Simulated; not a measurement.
## CuPt (R-3m)

All numbers below come from DFT r2SCAN, scalar-relativistic, plane waves, PAW.

Plane waves to 500 eV, a k mesh through Γ of 18×18×18 on the computed 2-atom cell and Gaussian smearing (0.10 eV); no spin polarisation.

The structure is relaxed at this level of theory with its symmetry kept. Whether it is the stable form of this composition wasn't checked.

It takes space group R-3m (No. 166, trigonal). Conventional cell: a = 2.720 Å, b = 2.720 Å, c = 12.756 Å, α = 90.00°, β = 90.00°, γ = 120.00°. Cu (site symmetry -3m) has 6 Pt at 2.64 Å and 6 Cu at 2.72 Å as nearest neighbours. Around Pt (site symmetry -3m) lie 6 Cu at 2.64 Å and 6 Pt at 2.72 Å.

```json
{"Volume per atom": "13.62 Å³", "Formation energy from the elements' standard states (uncorrected)": "-0.181 eV/atom", "Generalised Kohn–Sham band gap": "none (metal)", "Density of states at the Fermi level": "0.74 states/eV per cell", "Löwdin character within 0.5 eV of the Fermi level": "Pt 5d 62 %, Cu 3d 18 %, Cu 4s 9 %, unprojected 5 %", "Bulk modulus": "217 GPa", "Its pressure derivative": "5.2", "Bader charges (e)": "Cu (1 in the cell) 0.34, Pt (1 in the cell) -0.34"}
```

Spin-orbit coupling is left out, which matters for the bands of heavy elements.

Cost: 9 runs of about 12 core-minutes in all, on Intel Xeon 6975P-C (Granite Rapids) (shared hosts).